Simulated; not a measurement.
# CaIn2 under changes of volume

One of the cells (27.108 Å³/atom); the others are scaled copies at fixed shape and fractional positions:

```xyz
6
Lattice="4.9034 0.0000 0.0000 -2.4517 4.2464 0.0000 0.0000 0.0000 7.8114" Properties=species:S:1:pos:R:3 pbc="T T T"
In    2.4517    1.4155    0.3866
In    0.0000    2.8310    4.2923
In    2.4517    1.4155    3.5191
In    0.0000    2.8310    7.4249
Ca    0.0000    0.0000    1.9529
Ca    0.0000    0.0000    5.8586
```

The cell comes from a database or a generator and needn't be the stable form of this composition.

```yaml
Program: an electronic-structure code
Functional: PBE
Potentials_or_basis: built-in PAW
Cutoff: "420 eV (not typed: the program's choice for these potentials)"
k_mesh: 6 × 6 × 4
Occupations: fermi-dirac, width 0.05 eV
Spin: no spin polarisation
```

```tsv
volume (Å³/atom)	energy over the lowest point (meV/atom)	pressure (GPa)	largest force (eV/Å)
25.481	?	?	?
26.024	15.02	3.0	0.063
26.566	6.72	1.9	0.049
27.108	1.84	1.0	0.037
27.650	0.00	0.2	0.026
28.192	0.87	-0.6	0.017
28.734	4.14	-1.3	0.009
```

Problem. What does the run at 25.481 Å³/atom give?

Solution. Energy over the lowest point 27.16 meV/atom; pressure 4.2 GPa; largest force 0.077 eV/Å.

Worked out: A Birch-Murnaghan fit of order 3 (a polynomial in V^(-2/3)) to the other rows has its minimum at 27.74 Å³/atom with B0 = V·E''(V) = 40 GPa and B' = 5.0 at fixed shape and positions, which overstates the stiffness. It gives 27.20 meV/atom at 25.481 Å³/atom, against the run's 27.16, and -dE/dV = 4.2 GPa, against 4.2.

Energies are extrapolated to zero smearing.

Timing: 7 timed runs behind this (PBE single point; inputs of 6 atoms) took 2.8 to 4.3 s of wall time each (median 3.1 s), on 2 threads of AMD EPYC 7B13 (Zen 3). Launch command: `dft run input.yaml --threads 2 --pin off --max-ram 5120MiB --backend cpu --events-out ev --progress --plain --runs-dir out`. The hosts were shared with other jobs. The program was a development build.
